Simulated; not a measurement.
# ZnS with Sn replacing Zn: what each run costs

ZnS with Sn replacing Zn, neutral cell. Cell: 48 atoms, space group P1, a = 7.645 Å, b = 11.468 Å, c = 12.520 Å, α = 90.00°, β = 90.00°, γ = 120.00°.

All runs are DFT with the program on 4 threads of Arm Neoverse V1 (aarch64; 8 cores open to the job, memory cap 8.0 GiB, no GPU), a shared host.

Question: Rank the runs by wall time, shortest first.
A. single point at relaxed positions, r2SCAN, 500 eV, 3×2×2 k-points, smearing 0.01 eV
B. single point, PBE, 420 eV, 3×2×2 k-points, smearing 0.01 eV
C. relaxation of the ions, PBE, 420 eV, 3×2×2 k-points, smearing 0.01 eV

Answer: B (2.6 min, 5 GiB), A (5.1 min, 7.2 GiB), C (12 min, 5.8 GiB).
